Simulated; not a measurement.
## AgI

```
Ag I
1.0
     0.00000    3.03350    3.03350
     3.03350    0.00000    3.03350
     3.03350    3.03350    0.00000
Ag I
1 1
Direct
  0.00000 0.00000 0.00000
  0.50000 0.50000 0.50000
```

Atoms are numbered in the order listed.

The cell is COD entry 1509386, as deposited and not checked against the literature; nothing was relaxed.

No spin–orbit coupling, which matters for the heavy atoms here.

All numbers are computed: DFT, PBE, all-electron LAPW, scalar-relativistic; DFT, PBE, PAW with the program's default frozen-core files, scalar-relativistic.

For LAPW: a Γ-centred 8×8×8 k mesh, Fermi–Dirac smearing of 0.02 eV, basis error target 0.25 meV/atom, no spin polarisation. PAW takes a cutoff of 420 eV at this cell. The runs share mesh, smearing and spin set-up. Values come from LAPW unless marked.

```
Pressure at this cell                                                                                                  : 1.76 GPa
Band gap                                                                                                               : 0.60 eV, indirect from L (0.5, 0.5, 0.5) to X (0.5, 0, 0.5)
Smallest direct gap on the path                                                                                        : 2.45 eV
Löwdin charges (with 0.11 e of the cell spilling out of the atomic basis, so their sizes and signs hang on that basis) : Ag1 0.45, I2 -0.35 e
Bader charges (from the PAW run)                                                                                       : Ag1 +0.33, I2 -0.33 e
Volume per atom                                                                                                        : 27.91 Å³
```

Timing: of two timed runs behind this (inputs of 2 atoms), the shorter took 12 s of wall time and the longer 18 s, on one thread (processor not recorded). The program was a development build.
